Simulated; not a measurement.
Geometry optimisation: input, command and trajectory.

```yaml
crystal:
  lattice:
    - [0.0, -8.871071045, 0.0]
    - [8.871071045, 0.0, 0.0]
    - [-4.4355355225, 4.4355355225, 6.7077189198]
  atoms:
    - { symbol: B, position: [0.6332511457, 0.3839723189, 0.2521572936] }
    - { symbol: B, position: [0.624976423, 0.8760965172, 0.2452892263] }
    - { symbol: B, position: [0.6318150252, 0.3667488543, 0.7478427064] }
    - { symbol: B, position: [0.1189061479, 0.3681849748, 0.2521572936] }
    - { symbol: B, position: [0.6160276811, 0.8810938521, 0.7478427064] }
    - { symbol: B, position: [0.1203128032, 0.869192709, 0.2452892263] }
    - { symbol: B, position: [0.130807291, 0.375023577, 0.7547107737] }
    - { symbol: B, position: [0.1239034828, 0.8796871968, 0.7547107737] }
    - { symbol: Ni, position: [0.5, 0.5, 0.5], spin: 2.0 }
    - { symbol: P, position: [0.4964723509, -0.0035276491, 0.4929447018] }
    - { symbol: P, position: [0.5057798002, 0.4994138966, -0.0054620639] }
    - { symbol: P, position: [0.0035276491, 0.5035276491, 0.5070552982] }
    - { symbol: P, position: [0.5005861034, 0.0112418641, 0.0054620639] }
    - { symbol: P, position: [0.0, 0.0, 0.5] }
    - { symbol: P, position: [0.0048759605, 0.4942201998, 0.0054620639] }
    - { symbol: P, position: [-0.0112418641, -0.0048759605, -0.0054620639] }
    - { symbol: O, position: [0.5002105648, 0.2051781411, 0.134234771] }
    - { symbol: O, position: [0.4995410469, 0.6918331204, 0.1167126906] }
    - { symbol: O, position: [0.4964048743, 0.1894022296, 0.623399045] }
    - { symbol: O, position: [0.983202464, 0.1873480617, 0.122419997] }
    - { symbol: O, position: [0.475547695, 0.7114754265, 0.6298126795] }
    - { symbol: O, position: [0.9964656871, 0.6859245573, 0.1282743427] }
    - { symbol: O, position: [1.0007151418, 0.1939484444, 0.6283428984] }
    - { symbol: O, position: [1.0009195531, 0.6958220467, 0.6342652185] }
    - { symbol: O, position: [0.0576502146, 0.0035343129, 0.8717256573] }
    - { symbol: O, position: [0.0751204298, 0.5004589531, 0.8832873094] }
    - { symbol: O, position: [0.065605546, -0.0007151418, 0.3716571016] }
    - { symbol: O, position: [0.5649280648, 0.016797536, 0.877580003] }
    - { symbol: O, position: [0.0660031846, 0.5035951257, 0.376600955] }
    - { symbol: O, position: [0.5709433701, 0.4997894352, 0.865765229] }
    - { symbol: O, position: [0.5615568282, -0.0009195531, 0.3657347815] }
    - { symbol: O, position: [0.581662747, 0.524452305, 0.3701873205] }
    - { symbol: O, position: [0.6542649845, 0.418337253, 0.6298126795] }
    - { symbol: O, position: [0.6269941707, 0.9339968154, 0.623399045] }
    - { symbol: O, position: [0.639217533, 0.4350719352, 0.122419997] }
    - { symbol: O, position: [0.1333456655, 0.4384431718, 0.6342652185] }
    - { symbol: O, position: [0.6318086556, 0.9423497854, 0.1282743427] }
    - { symbol: O, position: [0.1276277567, 0.934394454, 0.6283428984] }
    - { symbol: O, position: [0.1340242062, 0.4290566299, 0.134234771] }
    - { symbol: O, position: [0.1171716438, 0.9248795702, 0.1167126906] }
    - { symbol: O, position: [0.8105977704, 0.3730058293, 0.376600955] }
    - { symbol: O, position: [0.8060515556, 0.8723722433, 0.3716571016] }
    - { symbol: O, position: [0.8126519383, 0.360782467, 0.877580003] }
    - { symbol: O, position: [0.2885245735, 0.3457350155, 0.3701873205] }
    - { symbol: O, position: [0.7948218589, 0.8659757938, 0.865765229] }
    - { symbol: O, position: [0.3041779533, 0.8666543345, 0.3657347815] }
    - { symbol: O, position: [0.3140754427, 0.3681913444, 0.8717256573] }
    - { symbol: O, position: [0.3081668796, 0.8828283562, 0.8832873094] }
  host:
    lattice:
      - [-2.2177677612, 2.2177677612, 3.3538594599]
      - [2.2177677612, -2.2177677612, 3.3538594599]
      - [2.2177677612, 2.2177677612, -3.3538594599]
    atoms:
      - { symbol: B, position: [0.25, 0.75, 0.5] }
      - { symbol: P, position: [0.0, 0.0, 0.0] }
      - { symbol: O, position: [0.2595349749, 0.3858044938, 0.3914433855] }
      - { symbol: O, position: [0.6141955062, 0.0056388917, 0.8737304811] }
      - { symbol: O, position: [0.9943611083, 0.8680915894, 0.6085566145] }
      - { symbol: O, position: [0.1319084106, 0.7404650251, 0.1262695189] }
total_charge: -1
basis:
  ecutwfc: 420
  xc_grid: 2
kpoints:
  mp_grid: { grid: [2, 2, 2], shift: [0.0, 0.0, 0.0] }
hamiltonian:
  xc: pbe
scf:
  occupations: { method: gaussian, width: 0.01 }
output:
  forces: true
  stress: false
  eigenvalues: true
  populations: true
  charged_corrections:
    defect_position: [0.5, 0.5, 0.5]
    epsilon: [[4.8402, 0.0, 0.0], [0.0, 4.8402, 0.0], [0.0, 0.0, 5.291]]
  write_density: true
  write_potential: true
  elf: true
  volumetric_format: npy
magnetization:
  spin_polarized: true
relax:
  adjacent_minimum: "off"
  f_tol: 0.025
  max_steps: 45
```

```bash
dft run input.yaml --threads 4 --pin off --max-ram 6144MiB --backend cpu --events-out ev --progress --plain --runs-dir out
```

These are results of an electronic-structure code, DFT PBE, scalar-relativistic, plane waves, PAW, not measurements.

The cell holds a point defect: Ni on a P site (a), charge −1.

Of 5 frames 4 are shown, positions in Å and forces in eV/Å; the SCF threshold varies from step to step.

```xyz
48
Lattice="0.0000 -8.8711 0.0000 8.8711 0.0000 0.0000 -4.4355 4.4355 6.7077" Properties=species:S:1:pos:R:3:forces:R:3 pbc="T T T" step=1 free_energy_over_end_meV_per_atom=5.36
B     2.2878   -4.4992    1.6914    0.8499    1.1991    0.9443
B     6.6839   -4.4562    1.6453    0.0583    0.1919   -0.0951
B    -0.0636   -2.2878    5.0163    1.1991   -0.8499   -0.9443
B     2.1477    0.0636    1.6914   -0.8499   -1.1991    0.9443
B     4.4992   -2.1477    5.0163   -1.1991    0.8499   -0.9443
B     6.6227    0.0207    1.6453   -0.0583   -0.1919   -0.0951
B    -0.0207    2.1871    5.0624    0.1919   -0.0583    0.0951
B     4.4562    2.2484    5.0624   -0.1919    0.0583    0.0951
Ni    2.2178   -2.2178    3.3539    0.0000    0.0000    0.0000
P    -2.2178   -2.2178    3.3065    0.0000    0.0000    0.6670
P     4.4546   -4.5110   -0.0366   -0.3546   -0.5286    0.1564
P     2.2178    2.2178    3.4012    0.0000    0.0000   -0.6670
P     0.0755   -4.4165    0.0366    0.5286   -0.3546   -0.1564
P    -2.2178    2.2178    3.3539    0.0000    0.0000    0.0000
P     4.3600   -0.0190    0.0366   -0.5286    0.3546   -0.1564
P    -0.0190    0.0755   -0.0366    0.3546    0.5286    0.1564
O     1.2247   -3.8420    0.9004   -0.4677   -0.0768   -0.3653
O     5.6196   -3.9138    0.7829    0.1568    0.0553    0.0526
O    -1.0849   -1.6385    4.1816   -0.5369    0.1916   -0.1712
O     1.1190   -8.1791    0.8212   -0.2175    0.1624   -0.4087
O     3.5180   -1.4251    4.2246    0.9788    0.0189    0.5350
O     5.5159   -8.2708    0.8604    0.2031   -0.0019    0.1307
O    -1.0665   -6.0904    4.2147   -0.1102   -0.0145   -0.0715
O     3.3594   -6.0659    4.2545    0.1430   -0.0685    0.1744
O    -3.8352    3.3552    5.8473   -0.0019   -0.2031   -0.1307
O     0.5218    3.2515    5.9248    0.0553   -0.1568   -0.0526
O    -1.6548    1.0665    2.4930   -0.0145    0.1102    0.0715
O    -3.7435   -1.1190    5.8866    0.1624    0.2175    0.4087
O     2.7970    1.0849    2.5261    0.1916    0.5369    0.1712
O     0.5935   -1.2247    5.8073   -0.0768    0.4677    0.3653
O    -1.6304   -3.3594    2.4532   -0.0685   -0.1430   -0.1744
O     3.0105   -3.5180    2.4831    0.0189   -0.9788   -0.5350
O     0.9175   -3.0105    4.2246   -0.9788   -0.0189    0.5350
O     5.5204   -2.7970    4.1816    0.5369   -0.1916   -0.1712
O     3.3166   -5.1275    0.8212    0.2175   -0.1624   -0.4087
O     1.0762    1.6304    4.2545   -0.1430    0.0685    0.1744
O     7.7907   -5.0359    0.8604   -0.2031    0.0019    0.1307
O     5.5020    1.6548    4.2147    0.1102    0.0145   -0.0715
O     3.2108   -0.5935    0.9004    0.4677    0.0768   -0.3653
O     7.6870   -0.5218    0.7829   -0.1568   -0.0553    0.0526
O     1.6385   -5.5204    2.5261   -0.1916   -0.5369    0.1712
O     6.0904   -5.5020    2.4930    0.0145   -0.1102    0.0715
O    -0.6920   -3.3166    5.8866   -0.1624   -0.2175    0.4087
O     1.4251   -0.9175    2.4831   -0.0189    0.9788   -0.5350
O     3.8420   -3.2108    5.8073    0.0768   -0.4677    0.3653
O     6.0659   -1.0762    2.4532    0.0685    0.1430   -0.1744
O    -0.6003    1.0804    5.8473    0.0019    0.2031   -0.1307
O     3.9138    1.1841    5.9248   -0.0553    0.1568   -0.0526
48
Lattice="0.0000 -8.8711 0.0000 8.8711 0.0000 0.0000 -4.4355 4.4355 6.7077" Properties=species:S:1:pos:R:3:forces:R:3 pbc="T T T" step=2 free_energy_over_end_meV_per_atom=2.10
B     2.3020   -4.4862    1.7055    0.5465    0.7429    0.5923
B     6.6836   -4.4544    1.6430    0.0382    0.1266   -0.0555
B    -0.0507   -2.3020    5.0023    0.7429   -0.5465   -0.5923
B     2.1335    0.0507    1.7055   -0.5465   -0.7429    0.5923
B     4.4862   -2.1335    5.0023   -0.7429    0.5465   -0.5923
B     6.6230    0.0189    1.6430   -0.0382   -0.1266   -0.0555
B    -0.0189    2.1875    5.0647    0.1266   -0.0382    0.0555
B     4.4544    2.2481    5.0647   -0.1266    0.0382    0.0555
Ni    2.2178   -2.2178    3.3539    0.0000    0.0000    0.0000
P    -2.2178   -2.2178    3.3111    0.0000    0.0000    0.4109
P     4.4502   -4.5182   -0.0391   -0.1875   -0.3755    0.0712
P     2.2178    2.2178    3.3966    0.0000    0.0000   -0.4109
P     0.0827   -4.4208    0.0391    0.3755   -0.1875   -0.0712
P    -2.2178    2.2178    3.3539    0.0000    0.0000    0.0000
P     4.3528   -0.0147    0.0391   -0.3755    0.1875   -0.0712
P    -0.0147    0.0827   -0.0391    0.1875    0.3755    0.0712
O     1.2289   -3.8428    0.9022   -0.3109   -0.0170   -0.2174
O     5.6173   -3.9185    0.7795    0.1364    0.0499    0.0463
O    -1.0856   -1.6400    4.1832   -0.3528    0.1402   -0.1263
O     1.1217   -8.1750    0.8182   -0.1685    0.0977   -0.2803
O     3.5260   -1.4076    4.2150    0.6253   -0.0594    0.3595
O     5.5136   -8.2706    0.8633    0.1282   -0.0160    0.0670
O    -1.0668   -6.0913    4.2151   -0.0840   -0.0011   -0.0529
O     3.3597   -6.0687    4.2542    0.0933   -0.0623    0.1478
O    -3.8350    3.3575    5.8444   -0.0160   -0.1282   -0.0670
O     0.5170    3.2538    5.9282    0.0499   -0.1364   -0.0463
O    -1.6558    1.0668    2.4926   -0.0011    0.0840    0.0529
O    -3.7395   -1.1217    5.8895    0.0977    0.1685    0.2803
O     2.7955    1.0856    2.5245    0.1402    0.3528    0.1263
O     0.5927   -1.2289    5.8055   -0.0170    0.3109    0.2174
O    -1.6332   -3.3597    2.4535   -0.0623   -0.0933   -0.1478
O     3.0279   -3.5260    2.4928   -0.0594   -0.6253   -0.3595
O     0.9095   -3.0279    4.2150   -0.6253    0.0594    0.3595
O     5.5212   -2.7955    4.1832    0.3528   -0.1402   -0.1263
O     3.3138   -5.1316    0.8182    0.1685   -0.0977   -0.2803
O     1.0759    1.6332    4.2542   -0.0933    0.0623    0.1478
O     7.7930   -5.0361    0.8633   -0.1282    0.0160    0.0670
O     5.5023    1.6558    4.2151    0.0840    0.0011   -0.0529
O     3.2067   -0.5927    0.9022    0.3109    0.0170   -0.2174
O     7.6894   -0.5170    0.7795   -0.1364   -0.0499    0.0463
O     1.6400   -5.5212    2.5245   -0.1402   -0.3528    0.1263
O     6.0913   -5.5023    2.4926    0.0011   -0.0840    0.0529
O    -0.6960   -3.3138    5.8895   -0.0977   -0.1685    0.2803
O     1.4076   -0.9095    2.4928    0.0594    0.6253   -0.3595
O     3.8428   -3.2067    5.8055    0.0170   -0.3109    0.2174
O     6.0687   -1.0759    2.4535    0.0623    0.0933   -0.1478
O    -0.6005    1.0780    5.8444    0.0160    0.1282   -0.0670
O     3.9185    1.1817    5.9282   -0.0499    0.1364   -0.0463
48
Lattice="0.0000 -8.8711 0.0000 8.8711 0.0000 0.0000 -4.4355 4.4355 6.7077" Properties=species:S:1:pos:R:3:forces:R:3 pbc="T T T" step=4 free_energy_over_end_meV_per_atom=0.03
B     2.3266   -4.4709    1.7265   -0.0103   -0.0297   -0.0149
B     6.6899   -4.4505    1.6377    0.0009    0.0074   -0.0007
B    -0.0354   -2.3266    4.9812   -0.0297    0.0103    0.0149
B     2.1089    0.0354    1.7265    0.0103    0.0297   -0.0149
B     4.4709   -2.1089    4.9812    0.0297   -0.0103    0.0149
B     6.6167    0.0150    1.6377   -0.0009   -0.0074   -0.0007
B    -0.0150    2.1811    5.0700    0.0074   -0.0009    0.0007
B     4.4505    2.2544    5.0700   -0.0074    0.0009    0.0007
Ni    2.2178   -2.2178    3.3539    0.0000    0.0000    0.0000
P    -2.2178   -2.2178    3.3168    0.0000    0.0000   -0.0295
P     4.4524   -4.5367   -0.0441    0.0410   -0.0155   -0.0044
P     2.2178    2.2178    3.3910    0.0000    0.0000    0.0295
P     0.1012   -4.4187    0.0441    0.0155    0.0410    0.0044
P    -2.2178    2.2178    3.3539    0.0000    0.0000    0.0000
P     4.3343   -0.0169    0.0441   -0.0155   -0.0410    0.0044
P    -0.0169    0.1012   -0.0441   -0.0410    0.0155   -0.0044
O     1.2394   -3.8368    0.9084   -0.0018    0.0353    0.0020
O     5.6229   -3.9271    0.7701    0.0386    0.0063    0.0142
O    -1.0912   -1.6377    4.1860    0.0022    0.0259    0.0086
O     1.1174   -8.1635    0.8132   -0.0005   -0.0107    0.0064
O     3.5448   -1.3887    4.1989   -0.0090   -0.0119   -0.0057
O     5.5022   -8.2749    0.8655    0.0397   -0.0100    0.0199
O    -1.0667   -6.0960    4.2162    0.0088   -0.0070    0.0121
O     3.3561   -6.0706    4.2588    0.0212   -0.0282    0.0562
O    -3.8393    3.3689    5.8422   -0.0100   -0.0397   -0.0199
O     0.5084    3.2482    5.9376    0.0063   -0.0386   -0.0142
O    -1.6604    1.0667    2.4915   -0.0070   -0.0088   -0.0121
O    -3.7279   -1.1174    5.8946   -0.0107    0.0005   -0.0064
O     2.7979    1.0912    2.5217    0.0259   -0.0022   -0.0086
O     0.5988   -1.2394    5.7993    0.0353    0.0018   -0.0020
O    -1.6350   -3.3561    2.4489   -0.0282   -0.0212   -0.0562
O     3.0468   -3.5448    2.5089   -0.0119    0.0090    0.0057
O     0.8907   -3.0468    4.1989    0.0090    0.0119   -0.0057
O     5.5267   -2.7979    4.1860   -0.0022   -0.0259    0.0086
O     3.3182   -5.1431    0.8132    0.0005    0.0107    0.0064
O     1.0794    1.6350    4.2588   -0.0212    0.0282    0.0562
O     7.8044   -5.0318    0.8655   -0.0397    0.0100    0.0199
O     5.5022    1.6604    4.2162   -0.0088    0.0070    0.0121
O     3.1962   -0.5988    0.9084    0.0018   -0.0353    0.0020
O     7.6837   -0.5084    0.7701   -0.0386   -0.0063    0.0142
O     1.6377   -5.5267    2.5217   -0.0259    0.0022   -0.0086
O     6.0960   -5.5022    2.4915    0.0070    0.0088   -0.0121
O    -0.7076   -3.3182    5.8946    0.0107   -0.0005   -0.0064
O     1.3887   -0.8907    2.5089    0.0119   -0.0090    0.0057
O     3.8368   -3.1962    5.7993   -0.0353   -0.0018   -0.0020
O     6.0706   -1.0794    2.4489    0.0282    0.0212   -0.0562
O    -0.5962    1.0667    5.8422    0.0100    0.0397   -0.0199
O     3.9271    1.1874    5.9376   -0.0063    0.0386   -0.0142
48
Lattice="0.0000 -8.8711 0.0000 8.8711 0.0000 0.0000 -4.4355 4.4355 6.7077" Properties=species:S:1:pos:R:3:forces:R:3 pbc="T T T" step=5 free_energy_over_end_meV_per_atom=0.00
B     2.3250   -4.4721    1.7258    0.0006   -0.0057    0.0044
B     6.6914   -4.4490    1.6369    0.0029   -0.0040    0.0045
B    -0.0366   -2.3250    4.9820   -0.0057   -0.0006   -0.0044
B     2.1105    0.0366    1.7258   -0.0006    0.0057    0.0044
B     4.4721   -2.1105    4.9820    0.0057    0.0006   -0.0044
B     6.6152    0.0135    1.6369   -0.0029    0.0040    0.0045
B    -0.0135    2.1797    5.0708   -0.0040   -0.0029   -0.0045
B     4.4490    2.2559    5.0708    0.0040    0.0029   -0.0045
Ni    2.2178   -2.2178    3.3539    0.0000    0.0000    0.0000
P    -2.2178   -2.2178    3.3161    0.0000    0.0000   -0.0028
P     4.4555   -4.5367   -0.0439    0.0112    0.0074    0.0055
P     2.2178    2.2178    3.3916    0.0000    0.0000    0.0028
P     0.1012   -4.4155    0.0439   -0.0074    0.0112   -0.0055
P    -2.2178    2.2178    3.3539    0.0000    0.0000    0.0000
P     4.3343   -0.0200    0.0439    0.0074   -0.0112   -0.0055
P    -0.0200    0.1012   -0.0439   -0.0112   -0.0074    0.0055
O     1.2398   -3.8330    0.9077    0.0018    0.0005    0.0011
O     5.6261   -3.9255    0.7691   -0.0056   -0.0037   -0.0014
O    -1.0938   -1.6344    4.1883    0.0025    0.0004   -0.0017
O     1.1156   -8.1653    0.8134   -0.0007    0.0012    0.0016
O     3.5476   -1.3922    4.1957    0.0054    0.0062    0.0073
O     5.5021   -8.2770    0.8652   -0.0018    0.0016    0.0023
O    -1.0653   -6.0985    4.2166   -0.0053    0.0001   -0.0036
O     3.3536   -6.0704    4.2627   -0.0026   -0.0032   -0.0036
O    -3.8414    3.3689    5.8425    0.0016    0.0018   -0.0023
O     0.5101    3.2450    5.9386   -0.0037    0.0056    0.0014
O    -1.6630    1.0653    2.4912    0.0001    0.0053    0.0036
O    -3.7297   -1.1156    5.8943    0.0012    0.0007   -0.0016
O     2.8011    1.0938    2.5194    0.0004   -0.0025    0.0017
O     0.6025   -1.2398    5.8000    0.0005   -0.0018   -0.0011
O    -1.6349   -3.3536    2.4450   -0.0032    0.0026    0.0036
O     3.0433   -3.5476    2.5121    0.0062   -0.0054   -0.0073
O     0.8879   -3.0433    4.1957   -0.0054   -0.0062    0.0073
O     5.5294   -2.8011    4.1883   -0.0025   -0.0004   -0.0017
O     3.3200   -5.1414    0.8134    0.0007   -0.0012    0.0016
O     1.0819    1.6349    4.2627    0.0026    0.0032   -0.0036
O     7.8045   -5.0296    0.8652    0.0018   -0.0016    0.0023
O     5.5008    1.6630    4.2166    0.0053   -0.0001   -0.0036
O     3.1957   -0.6025    0.9077   -0.0018   -0.0005    0.0011
O     7.6806   -0.5101    0.7691    0.0056    0.0037   -0.0014
O     1.6344   -5.5294    2.5194   -0.0004    0.0025    0.0017
O     6.0985   -5.5008    2.4912   -0.0001   -0.0053    0.0036
O    -0.7058   -3.3200    5.8943   -0.0012   -0.0007   -0.0016
O     1.3922   -0.8879    2.5121   -0.0062    0.0054   -0.0073
O     3.8330   -3.1957    5.8000   -0.0005    0.0018   -0.0011
O     6.0704   -1.0819    2.4450    0.0032   -0.0026    0.0036
O    -0.5941    1.0666    5.8425   -0.0016   -0.0018   -0.0023
O     3.9255    1.1905    5.9386    0.0037   -0.0056    0.0014
```

It took 2.8 min on 4 threads of Arm Neoverse V1, with other jobs on the host, peak memory 2.2 GiB.